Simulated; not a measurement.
# Sr₂HN: a line through a two-coordinate scan, part 2 of 2

Aim: follow the energy of Sr2HN (R-3m, No. 166; 4 atoms in the cell) along one coordinate, shift of Sr1 along [0 0 1], with the other held at c/a of the conventional cell at fixed volume = 5.634.

DFT PBE, scalar-relativistic, plane waves, PAW. The steps go on from the part before.

## Step 8: Point (0.311 Å, 5.634)

File input.yaml:

```yaml
crystal:
  lattice:
    - [1.8331684112, 1.0583802757, 6.8856249748]
    - [-1.8331684112, 1.0583802757, 6.8856249748]
    - [0.0, -2.1167605513, 6.8856249748]
  atoms:
    - { symbol: Sr, position: [0.7778878784, 0.7778878784, 0.7778878784] }
    - { symbol: Sr, position: [0.2221121216, 0.2221121216, 0.2221121216] }
    - { symbol: H, position: [0.0, 0.0, 0.0] }
    - { symbol: "N", position: [0.5, 0.5, 0.5] }
basis:
  ecutwfc: 520.0
kpoints:
  mp_grid: { grid: [9, 9, 9] }
hamiltonian:
  xc: pbe
scf:
  occupations: { method: gaussian, width: 0.05 }
output:
  forces: true
  stress: true
  eigenvalues: true
  write_density: true
  write_potential: true
  elf: true
  volumetric_format: npy
```

Command:

```bash
dft run input.yaml --threads 1 --pin off --max-ram 2048MiB --backend cpu --events-out ev --progress --plain --runs-dir out
```

What it wrote:

```text
Warning: RAYON_NUM_THREADS=1 ignored (pool sized by the plan → 1); use --threads N
basis.fft_grid_basis auto: the FFT boxes are laid along the combinations [[1, -1, 0], [0, 1, 0], [0, -1, 1]] of the cell's own vectors, 3.666, 7.204 and 3.666 Å long. The dense box has 30×54×30 points. Along the cell's own vectors, as sized, it would have 54×54×54, 3.24 times as many. Of the 12 symmetry operations that the crystal satisfies within crystal.symmetry.tolerance (time reversal apart; of a slab, those that keep its plane) the dense box along the cell's own vectors carries 12, and the one as laid loses 8 of those. basis.fft_grid_basis: typed keeps the cell's own vectors: state it where this run's energies or levels are differenced outside the engine with another run's, or held beside a run that keeps those vectors. Those combinations have planes normal to reciprocal vector 3, as the cell's own vectors have. Each planar average written beside output.write_density, output.write_potential has a row for each plane of the box: 30. The volumetric files lie along those combinations, not along the cell's own vectors: a cube or XSF file states them, and fields.json those of NumPy files.
Engine: dft, x86_64-unknown-linux-gnu
Pseudopotentials: kind: paw
Pseudopotential: Sr, paw, valence charge 10, recommended cutoff 420 eV (normal), Sr.paw
Pseudopotential: H, paw, valence charge 1, recommended cutoff 420 eV (normal), H.paw
Pseudopotential: N, paw, valence charge 5, recommended cutoff 420 eV (normal), N.paw
Functional definition: PBE
  parameter kappa = 0.804
  parameter beta = 0.06672455060314922
  exchange = pbe_x(kappa = kappa, mu = beta*pi^2/3)
  correlation = pbe_c(beta = beta)
Crystal: 4 atoms, lattice volume = 80.156 Å³
Basis set: ecut = 520 eV, 2173 PW (Γ), FFT grids on a1−a2, a2, −a2+a3, exchange–correlation on 60×108×60 points (8 copies of the dense FFT grid, shifted against one another)
Bands: 17, of which v1, the nominal top of the filled ones, is band 13 counted from 1 (12 counted from 0)
Symmetry: 12 space group operations
Space group: R-3m (ITA 166), of the structure as read, at distance tolerance 4.3e-5 Å
k-points: 85 of 729
Non-local potential: Sr, projectors of the file, l = 0: 3, l = 1: 2, l = 2: 2
Non-local potential: H, projectors of the file, l = 0: 2, l = 1: 1
Non-local potential: N, projectors of the file, l = 0: 2, l = 1: 2, l = 2: 1
PAW form: soft (Blöchl's): semilocal exchange-correlation on the pseudo side does not see the compensation charge
PAW one-centre angular grid: Sr, 110 points (default); XC on 64 Gauss nodes
PAW one-centre angular grid: H, 110 points (default); XC on 64 Gauss nodes
PAW one-centre angular grid: N, 110 points (default); XC on 64 Gauss nodes
Initial density: superposition of atomic densities (neutral atoms: chi_scale 0, normalization atom), corrected by the library's trained network
Initial wavefunctions: pseudopotential atomic-orbital guess
Functional: x = pbe(κ = 0.804, μ = 0.2195149727645171), c = pbe(β = 0.06672455060314922)
SCF iter   1: F=—  HF=-7489.457941 eV  |F-HF|=—  |Δ(HF+E_count)|=         —  Δρ=1.88e-3  dr2=3.27e-3  ethr=1.77e-3  ⟨swp⟩=9.6  Hψ=10686  notcnv=0
preconditioner: auto → none  [insulator: Δε(μ)=2.405 eV  Ē_g=13.941 eV  σ=0.050 eV  W_gap=1.00  n_scr=16 (ndim 8)  ℏωp=19.5 eV  f_vac=0.018  D(μ)=0.00/eV (n_scr^D=0)  ε∞_Penn≈2.9]
SCF iter   2: F=—  HF=-7489.456841 eV  |F-HF|=—  |Δ(HF+E_count)|=   1.10e-3  Δρ=1.58e-3  dr2=1.96e-3  ethr=1.26e-5  ⟨swp⟩=2.5  Hψ=3421  notcnv=0
SCF iter   3: F=—  HF=-7489.456555 eV  |F-HF|=—  |Δ(HF+E_count)|=   2.86e-4  Δρ=6.21e-4  dr2=2.42e-4  ethr=7.55e-6  ⟨swp⟩=2.0  Hψ=1870  notcnv=0
SCF iter   4: F=—  HF=-7489.456658 eV  |F-HF|=—  |Δ(HF+E_count)|=   1.03e-4  Δρ=3.08e-4  dr2=7.07e-5  ethr=9.29e-7  ⟨swp⟩=2.0  Hψ=2234  notcnv=0
SCF iter   5: F=—  HF=-7489.456691 eV  |F-HF|=—  |Δ(HF+E_count)|=   3.35e-5  Δρ=7.57e-5  dr2=5.75e-6  ethr=2.72e-7  ⟨swp⟩=2.0  Hψ=1783  notcnv=0
SCF iter   6: F=—  HF=-7489.456692 eV  |F-HF|=—  |Δ(HF+E_count)|=   2.49e-7  Δρ=1.61e-5  dr2=1.19e-7  ethr=2.21e-8  ⟨swp⟩=2.0  Hψ=2376  notcnv=0
SCF iter   7: F=-7489.456692 eV  HF=-7489.456692 eV  |F-HF|=8.70e-9  |Δ(HF+E_count)|=   1.20e-7  Δρ=4.21e-6  dr2=1.02e-8  ethr=3.85e-10  ⟨swp⟩=11.4  Hψ=11649  notcnv=0
SCF 1 converged in 7 iterations: F = -7489.456692 eV  dr2 = 1.02e-8
SCF converged after 7 iterations
Free energy (F): -7489.456692 eV
Harris-Foulkes:  -7489.456692 eV  (|F-HF|=8.70e-9)
Internal energy: -7489.456692 eV  (E = F + TS)
E sigma→0 (E₀):  -7489.456692 eV
Fermi energy:    7.535259 eV
--- Per-component energies (eV) ---
  E_band       = -185.238394
  E_kinetic    = 644.933466
  E_local      = -2119.398618  (includes V_loc(G=0)·N_el)
  E_nonlocal   = 452.406911
  E_hartree    = 677.738885
  E_xc         = -420.209616
  E_vxc        = -418.072675  (∫ρ·V_xc dr)
  E_paw        = -5516.924224  (= ΣΔE_a)
  E_vpaw       = -100.583281  (= ΣTr[D̂ρ^β])
  E_aug_tail   = -0.000264  (compensation charges beyond the density's cutoff)
  E_ewald      = -1208.003230
  E_smearing   = -0.000000  (= −TS)
  E_closure    = -0.000000  (closes the sum)
  Σ components = -7489.456692   (vs F -7489.456692, Δ=0.00e0)
--- Forces (eV/Å), atoms counted from 1 ---
  atom   1  Sr    -0.00000000    -0.00000000    -4.03246844
  atom   2  Sr     0.00000000     0.00000000     4.03246844
  atom   3  H      0.00000000     0.00000000     0.00000000
  atom   4  N     -0.00000000     0.00000000     0.00000000
  max |Σ_I F_I| component: 4.63e-18 eV/Å
--- Stress (GPa, compression-positive) ---
       13.652495       0.000000       0.000000
        0.000000      13.652495      -0.000000
        0.000000      -0.000000       8.528659
  P = ⅓ Tr σ = 11.9445 GPa (119.445 kbar)
--- Band table (eV; the first three rows and the last of 85) ---
  k-point 0: bands = ["-27.2792", "-26.9443", "-10.3572", "-9.0624", "-9.0624", "-8.7896", "-8.7896", "-8.7528", "-4.2867", "4.1217", "4.2819", "5.1531", "5.1531", "10.7667", "10.9720", "10.9720", "11.0474"]
  k-point 1: bands = ["-27.2605", "-26.9435", "-10.3526", "-9.2366", "-9.1185", "-8.8735", "-8.7780", "-8.7102", "-4.2055", "4.0876", "4.4919", "5.2460", "5.3416", "10.2165", "10.7443", "11.1316", "11.1821"]
  k-point 2: bands = ["-27.2102", "-26.9441", "-10.3706", "-9.5766", "-9.2371", "-9.0172", "-8.7702", "-8.6981", "-4.0598", "4.2299", "4.9316", "5.4676", "5.7081", "9.4007", "10.4476", "11.5621", "11.8778"]
  k-point 84: bands = ["-27.2599", "-26.9441", "-10.3382", "-9.2416", "-9.1183", "-8.8715", "-8.7782", "-8.7306", "-4.1938", "3.9018", "5.0595", "5.1392", "5.2482", "9.2036", "10.1482", "11.1968", "11.9360"]
```

Run time: 10 s. Hardware: 1 thread of Intel Xeon Platinum 8259CL at 2.50GHz (Skylake/Cascade Lake), shared host; peak memory 0.47 GiB.

Axes a, b and c in the maps are those of this run's conventional cell (a, b, c = 3.666, 3.666, 20.657 Å).

Density in a lattice plane of the grid's cell (edges 3.67 and 20.66 Å, at 0.000 of the third edge), which holds Sr and H and N.

Ten even steps from '0' (0.01 e/Å³) to '9' (3.59 e/Å³):
```
000000
000100
000000
740004
630003
000000
000000
000000
000100
940004
000100
000000
000000
000000
630003
740004
000000
000100
000000
400000
```
Columns run along the first of these edges and rows up along the second, over one cell in 6 and 20 even steps from the bottom left corner. Atoms in the plane (fractional): Sr at (1.00, 0.78), Sr at (1.00, 0.22), H at (0.00, 0.00), N at (1.00, 0.50).

ELF in the same plane.

Ten even steps from ' ' (0.01) to '@' (1.00):
```
@@++      ++
    ..==..  
    ::::::  
**%%..++..%%
##%%..  ..%%
    ::**::  
    **%%**  
      ..    
##==..**..==
  %%--  --%%
##==..**..==
      ..    
    **%%**  
    ::**::  
##%%..  ..%%
**%%..++..%%
    ::::::  
    ..==..  
@@++      ++
@@@@##  ##@@
```
Columns run along the first of these edges and rows up along the second, over one cell in 6 and 20 even steps from the bottom left corner. Atoms in the plane (fractional): Sr at (1.00, 0.78), Sr at (1.00, 0.22), H at (0.00, 0.00), N at (1.00, 0.50).

Both are smooth fields of the valence electrons: close to the nuclei they are not physical.

Maxima of ELF outside the ion cores: 1.00 at H; 0.84 in the shell around N, 0.8 Å from N.

On the map this point reads 327 meV/atom.

## Step 9: The line in numbers

This closing draws on all 2 parts.

| shift of Sr1 along [0 0 1], its symmetry partners moved as symmetry demands (measured in the relaxed cell) (Å) | step | energy (meV/atom) | slope (meV/atom per Å) | pressure (GPa) | band gap on the k-mesh (eV) | largest force on an atom (eV/Å) |
| --- | --- | --- | --- | --- | --- | --- |
| −0.311 | 3 | 448 | −1843 | −3.6 | 0.00 | 3.40 |
| −0.207 | 4 | 270 | −1589 | −3.6 | 0.00 | 2.93 |
| −0.104 | 5 | 129 | −1083 | −2.5 | 0.67 | 2.00 |
| 0.000 | 6 | 52 | −387 | −0.2 | 1.43 | 0.71 |
| 0.104 | 7 | 53 | 435 | 3.1 | 2.06 | 0.80 |
| 0.207 | – | 144 | 1324 | 7.2 | 2.38 | 2.44 |
| 0.311 | 8 | 327 | 2187 | 11.9 | 2.39 | 4.03 |

Energies count from the relaxed crystal. Rows without a step come from runs not printed here or follow by symmetry. Slopes come from the forces (and the stress, where the cell changes), not from differences of energies.

**Reading.** Along the line the energy is lowest at 0.000 Å, 52 meV/atom from the zero. Energies and slopes round the minimum, fitted together, put the minimum at 0.0503 Å, with a curvature of about 7900 meV/atom per Å². The highest point computed, at −0.311 Å, lies 396 meV/atom above the lowest. The gap on the mesh reads zero on part of the line; semilocal functionals close small gaps early. This is one cut through a surface in two coordinates; the map's lowest point lies off it. With the other coordinates free, the energies away from the reference would be the same or lower. The gap on the mesh closes on part of the grid. Spin polarisation is off in the runs that give these values; a magnetic solution could lie lower.
